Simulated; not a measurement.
# SiTe2 (P-3m1): a series of runs, part 2 of 2

The steps go on from the part before.

## (3) Elastic constants, PBEsol

File input.yaml:

```yaml
crystal:
  lattice:
    - [3.8004703723, 0.0, 0.0]
    - [-1.9002351861, 3.2913038887, 0.0]
    - [0.0, 0.0, 7.0790864]
  atoms:
    - { symbol: Te, position: [0.6666666667, 0.3333333333, 0.2265916] }
    - { symbol: Te, position: [0.3333333333, 0.6666666667, 0.7734084] }
    - { symbol: Si, position: [0.0, 0.0, 0.0] }
kpoints:
  mp_grid: { grid: [6, 6, 3] }
scf:
  occupations: { method: fermi_dirac, width: 0.05 }
hamiltonian:
  xc: pbesol
  pseudopotentials: { kind: all_electron, lapw: { basis_error: 0.002 } }
output:
  forces: true
  stress: true
elastic:
  mode: clamped_ion
  stencil: two_point
```

Potentials or basis: all-electron LAPW, scalar-relativistic.

Started as:

```bash
$ dft run input.yaml --threads 2 --pin off --max-ram 8192MiB --backend cpu --events-out ev --progress --plain --runs-dir out
```

Log:

```text
Warning: RAYON_NUM_THREADS=2 ignored (pool sized by the plan → 2); use --threads N
LAPW: plane waves up to 7.263 Å⁻¹, error target 2.0e-3 eV per atom; small_component_spin mean_spin; Si in spheres of 1.168 Å, 12 of its electrons in bands, Dirac shells []; Te in spheres of 1.469 Å, 24 of its electrons in bands, Dirac shells [] (how accurate: hamiltonian.pseudopotentials.lapw.basis_error, Limitations)
Engine: dft, aarch64-unknown-linux-gnu
Pseudopotentials: kind: all_electron
Pseudopotential: Te, LAPW, valence charge 24, lapw/all_electron/scalar/gaussian/Te, Koelling and Harmon's equation, gaussian nucleus
Pseudopotential: Si, LAPW, valence charge 12, lapw/all_electron/scalar/gaussian/Si, Koelling and Harmon's equation, gaussian nucleus
Functional definition: PBEsol
  exchange = pbesol_x
  correlation = pbesol_c
Crystal: 3 atoms, lattice volume = 88.549 Å³
Basis set: ecut = 200.97653380964144 eV, 575 PW (Γ), exchange–correlation at level 2
Bands: 36, of which v1, the nominal top of the filled ones, is band 30 counted from 1 (29 counted from 0)
Symmetry: 12 space group operations
Space group: P-3m1 (ITA 164), of the structure as read, at distance tolerance 4.5e-5 Å
k-points: 17 of 108
Non-local potential: Te, projectors of the file, none
Non-local potential: Si, projectors of the file, none
Initial density: superposition of atomic densities (chi_scale 0.1, normalization cell, long waves kept (reshape's long-wave potential 0.09 eV rms))
Initial wavefunctions: plane waves of lowest kinetic energy (no species holds an atomic orbital)
Functional: x = pbesol(κ = 0.804, μ = 0.12345679012345678), c = pbesol(β = 0.046)
iter 1 solved again at ethr=6.79e-4 eV; its pass at ethr=1.00e-1 eV (dr2=4.07e-1 eV) is discarded
SCF iter   1: F=—  HF=-377489.880684 eV  |F-HF|=—  |Δ(HF+E_count)|=         —  Δρ=1.61e-2  dr2=4.10e-1  ethr=6.79e-4  ⟨swp⟩=2.4  Hψ=4064  notcnv=0
[... 125 lines left out ...]
  k-point 1: bands = ["-149.5262", "-149.5262", "-125.0295", "-99.6476", "-99.6476", "-99.6476", "-99.6476", "-99.5955", "-99.5955", "-81.3241", "-81.3241", "-81.3234", "-27.1057", "-27.1057", "-27.1053", "-27.1053", "-27.0610", "-27.0610", "-27.0586", "-27.0586", "-27.0472", "-27.0460", "-3.9193", "-2.1470", "3.5654", "7.2872", "8.8292", "8.8292", "9.4219", "9.4219", "11.0332", "12.3997", "12.6787", "12.6787", "15.6226", "16.0419"]
  k-point 2: bands = ["-149.5262", "-149.5262", "-125.0295", "-99.6476", "-99.6476", "-99.6476", "-99.6476", "-99.5955", "-99.5955", "-81.3241", "-81.3241", "-81.3234", "-27.1058", "-27.1053", "-27.1036", "-27.1033", "-27.0619", "-27.0615", "-27.0594", "-27.0585", "-27.0462", "-27.0448", "-3.6334", "-1.7786", "3.2017", "6.4420", "7.8011", "7.8724", "8.6859", "9.6503", "11.1542", "12.4350", "13.1508", "13.8327", "14.6993", "15.4084"]
  k-point 16: bands = ["-149.5262", "-149.5262", "-125.0295", "-99.6476", "-99.6476", "-99.6476", "-99.6476", "-99.5955", "-99.5955", "-81.3241", "-81.3241", "-81.3234", "-27.1016", "-27.1009", "-27.1005", "-27.1005", "-27.0644", "-27.0621", "-27.0621", "-27.0599", "-27.0416", "-27.0416", "-1.1554", "-1.1554", "1.3456", "4.9087", "4.9087", "5.1426", "8.2405", "8.2405", "10.2909", "13.2317", "13.2317", "13.7741", "16.5503", "16.5503"]
--- Elastic constants: 3 strain directions × 2 members + reference (group order 12) ---
  dense FFT box of the reference and of every strained cell: 18×18×36
  strains applied: 11, 33, 23; error gains: componentwise 1.00 (the most a stress slope's error grows in a printed constant), spectral 1.41 (1 for all six strains in a standard setting)
  C = ∂σ_k/∂η_j (tension-positive GPa; Voigt order 11 22 33 23 13 12):
        85.733     45.135     24.675     15.203      0.000     -0.000
        45.135     85.733     24.675    -15.203     -0.000     -0.000
        26.248     26.248     91.032      0.000     -0.000     -0.000
        15.199    -15.199     -0.000     23.863     -0.000     -0.000
         0.000     -0.000      0.000     -0.000     23.863     15.199
         0.000      0.000      0.000     -0.000     15.203     20.299
  reference stress σ⁰ (GPa):      2.062      2.062      0.497      0.000      0.000      0.000
  no Pulay correction (none for the plane-wave cutoff is built on LAPW): the batch's stresses and constants are at fixed plane waves
  C* (energy form; C + prestress term) asymmetry max|C*_kj − C*_jk| = 8.264e-3 GPa — a small one proves nothing (zero by symmetry where the batch's group is 432, −43m or m−3m); a large one is finite-difference/SCF noise where every solve meets its electron count
  moduli (Voigt/Reuss/Hill, GPa): K = 50.51/50.30/50.40   G = 24.70/13.26/18.98   E = 50.59   ν = 0.333
  mechanically stable: yes (min eigenvalue of sym C = 6.78 GPa)
  where every solve meets its electron count the energy-path curvature estimates C_jj along a normal strain and C_jj − ¼(σ⁰_aa + σ⁰_bb) along a shear (ab), closely only under elastic.basis: deformed
  strain η (Voigt 11):  stress-route row diagonal C_11 = 85.73 GPa, energy-path curvature d²(F+E_count)/dδ²/Ω₀ = 85.74 GPa
         δ    σ_11 (GPa)             F (eV)   n_scf  n_hpsi   n_pw
    -2.000e-3       1.8892     -377489.7903224       8   39068    586
     2.000e-3       2.2322     -377489.7857650       8   38927    586
  strain η (Voigt 33):  stress-route row diagonal C_33 = 91.03 GPa, energy-path curvature d²(F+E_count)/dδ²/Ω₀ = 91.04 GPa
         δ    σ_33 (GPa)             F (eV)   n_scf  n_hpsi   n_pw
    -2.000e-3       0.3137     -377489.7885867       8   19651    586
     2.000e-3       0.6778     -377489.7874890       8   19558    586
  strain η (Voigt 23):  stress-route row diagonal C_44 = 23.86 GPa, energy-path curvature d²(F+E_count)/dδ²/Ω₀ = 23.22 GPa
         δ    σ_23 (GPa)             F (eV)   n_scf  n_hpsi   n_pw
    -2.000e-3      -0.0476     -377489.7881128       8   39213    586
     2.000e-3       0.0479     -377489.7881127       8   39211    586
```

elastic.tsv:

```text
# convention: tension-positive GPa; Voigt order 11 22 33 23 13 12; engineering shear strains; stresses and constants hold the Pulay correction, whose part of sigma0, of c and of each member's stress the lines and columns named pulay_correction_..._gpa give (of c_energy it is that of c and, on the columns of strains 1 to 3, that of sigma0; of a layer's constants it is that of c in the plane, times a tenth of its plane spacing in ang); where a line pulay_correction_withheld stands none holds it
[... 15 lines left out ...]
6	2.0892131800e-17	5.8846838575e-15	6.5385668710e-16	-3.4642803398e-10	1.5202641560e1	2.0299347590e1	1.8301991461e-16	6.0468116403e-15	8.1598446991e-16	-3.4642803398e-10	1.5202641560e1	2.0299347590e1	nan	nan	nan	nan	nan	nan
```

elastic_members.tsv:

```text
[... 23 lines left out ...]
3	2.0000000000e-3	2.0917397416e0	2.0316012583e0	4.9684864905e-1	4.7884117833e-2	3.6353681129e-13	-4.5692241419e-13	-3.7748978811e5	-3.7748978128e5	8	39211	586	nan	nan	0.0000000000e0	nan	nan	nan	nan	nan	nan	nan	0.0000000000e0
```

It took 41 s on 2 threads of Arm Neoverse V2, shared host; peak memory 0.35 GiB.

Results:

| Item | Value |
| --- | --- |
| Free energy | -377489.7881 eV |
| Pressure | -1.5 GPa |
| Largest force | 0.055 eV/Å |
| Band gap on the k mesh | none (metal or under the smearing width) |
| Voigt bulk modulus | 51 GPa |

Forces in eV/Å, atoms in the order of the input:
```
Te   0.000  0.000  0.055
Te   0.000  0.000 -0.055
Si   0.000  0.000  0.000
```

Stress tensor (GPa, compression positive):
```
-2.06  0.00  0.00
 0.00 -2.06  0.00
 0.00  0.00 -0.50
```

Levels at points of the mesh, in eV from the Fermi level:
```
            k point  band 26  band 27  band 28  band 29  band 30  band 31  band 32  band 33  band 34  band 35
 (0.00, 0.00, 0.00)    -1.02    -0.68    -0.68    -0.14    -0.14     0.85     3.01     3.25     3.25     4.79
(0.00, -0.50, 0.00)    -5.34    -3.27    -2.89    -1.80    -0.52    -0.24     2.77     3.86     4.19     5.23
```

Elastic tensor in Voigt notation (GPa, ions clamped, in the Cartesian axes of the cell as first typed):
```
 86  45  25  15   0   0
 45  86  25 -15   0   0
 26  26  91   0   0   0
 15 -15   0  24   0   0
  0   0   0   0  24  15
  0   0   0   0  15  20
```

Caveat: the k mesh is thin for a metal, which can move the energy by tens of meV per atom; a metal's response needs a denser mesh; elastic constants of metals need much finer meshes, so these are rough; this functional lacks dispersion, which binds the layers, so the pressure and a relaxed spacing across them are unreliable.
